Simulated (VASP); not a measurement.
Runs of VASP 6.6.1 on In2Au. The structure is cubic, space group Fm-3m (No. 225). Conventional cell: a = 6.576 Å, b = 6.576 Å, c = 6.576 Å, α = 90.00°, β = 90.00°, γ = 90.00°. In (site symmetry -43m) is surrounded by 4 Au at 2.85 Å. Around Au (site symmetry m-3m) lie 8 In at 2.85 Å. The cell is a database's computed one.

```csv
task,level,potentials or basis,cell,k mesh,cutoff (eV),mesh quality,gap on the mesh (eV),pressure (GPa),relaxed volume (Å³/atom)
relaxation of cell and atoms,LDA,"VASP PAW LDA potentials, release 64 (In_d, Au)",relaxed,12 × 12 × 12,600,not flagged,none,0.0,(b)
relaxation of cell and atoms,PBEsol,"VASP PAW PBE potentials, release 64 (In, Au)",relaxed,12 × 12 × 12,580,not flagged,none,0.0,23.32
relaxation of cell and atoms,PBEsol,"VASP PAW PBE potentials, release 64 (In_d, Au)",relaxed,12 × 12 × 12,300,not flagged,none,0.0,23.08
relaxation of cell and atoms,RPBE,"VASP PAW PBE potentials, release 64 (In_d, Au)",relaxed,12 × 12 × 12,600,not flagged,none,0.0,26.03
relaxation of cell and atoms,PBEsol,"VASP PAW PBE potentials, release 64 (In_d, Au)",relaxed,12 × 12 × 12,600,not flagged,none,0.0,23.30
relaxation of cell and atoms,PBEsol,"VASP PAW PBE potentials, release 64 (In_d, Au)",relaxed,4 × 4 × 4,600,coarse,none,0.0,(a)
single point,PBEsol,"VASP PAW PBE potentials, release 64 (In_d, Au)",as given,12 × 12 × 12,520,not flagged,none,-1.1,-
```

Alike in all rows: no spin polarisation; smearing gaussian 0.1 eV.

Problem. Estimate the missing entries.

Solution. (a) 23.31; (b) 22.58.

Caveats: some runs use coarse meshes; the PAW data sets were made with another functional, which shifts forces and pressure a little (some runs).

A k mesh can miss the band edges, and the runs leave out spin-orbit coupling on Au, In.

A gap of «none» marks a metal or a gap under the smearing width.

The runs don't all hold the same shells in valence.

Runs at the PBE level aren't shown here.

Wall-clock times with 3 atoms in the input: PBEsol single point, 2 min; PBEsol cell relaxation (4 runs), 78 s to 13 min each; LDA cell relaxation, 18 min; RPBE cell relaxation, 20 min. They ran on one MPI rank of AMD EPYC 7R43 (Zen 3). Launch command: `mpirun -np 1 vasp_std > vasp.out`. This isn't a like-for-like benchmark. The hosts were shared with other jobs, which can slow a run.
